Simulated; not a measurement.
**Band structure of FeAs2**

```
Fe As
1.0
     5.30010    0.00000    0.00000
     0.00000    5.98380    0.00000
     0.00000    0.00000    2.88210
Fe As
2 4
Direct
  0.00000 0.00000 0.00000
  0.50000 0.50000 0.50000
  0.17600 0.36250 0.00000
  0.82400 0.63750 0.00000
  0.67600 0.13750 0.50000
  0.32400 0.86250 0.50000
```

Atoms are numbered in the order listed.

The cell is COD entry 9012340, as deposited and not checked against the literature; nothing was relaxed.

All numbers below come from an electronic-structure code, DFT, PBE, all-electron LAPW, scalar-relativistic.

The runs use a Γ-centred 6×5×11 k mesh, Fermi–Dirac smearing of 0.03 eV, basis error target 1 meV/atom, spin-polarised from start moments Fe1 3, Fe2 3 μB (the moments died away, and the run ended non-magnetic).

Points in fractions of the reciprocal vectors of this cell: Γ (0, 0, 0), X (0.5, 0, 0), S (0.5, 0.5, 0), Y (0, 0.5, 0), Z (0, 0, 0.5), U (0.5, 0, 0.5), R (0.5, 0.5, 0.5), T (0, 0.5, 0.5). The path joins them by straight lines in the order Γ–X–S–Y–Γ–Z–U–R–T; legs that retrace an earlier one aren't tabulated. Energies are in eV from the top of the valence band.

(1) List the levels at X between -14 and 8 eV.

(2) List the levels at Z between -14 and 8 eV.

(3) List the levels at T between -14 and 8 eV.

(4) What is the band gap?

## Answers

(1) -13.23 (×2), -10.70 (×2), -6.30 (×2), -2.58 (×2), -2.25 (×2), -1.10 (×2), -1.10 (×2), -0.58 (×2), -0.18 (×2), 3.22 (×2), 3.65 (×2), 4.25 (×2), 5.83 (×2), 7.24 (×2).

(2) -10.83 (×2), -8.44 (×2), -5.61 (×2), -4.25 (×2), -2.57 (×2), -2.46 (×2), -2.29 (×2), -0.92 (×2), -0.32 (×2), 0.61 (×2), 1.93 (×2), 2.42 (×2), 3.55 (×2), 5.26 (×2).

(3) -10.60 (×2), -8.84 (×2), -5.99 (×2), -3.32 (×2), -3.25 (×2), -2.51 (×2), -1.36 (×2), -0.93 (×2), -0.38 (×2), 0.59 (×2), 0.94 (×2), 2.66 (×2), 5.36 (×2), 6.59 (×2), 7.15 (×2).

(4) 0.30 eV (so small a gap may close at points that the mesh and path miss).

Run time: the run behind this (6 atoms in its input) took 6.1 min of wall time on 2 threads (processor not recorded). The program was a development build.
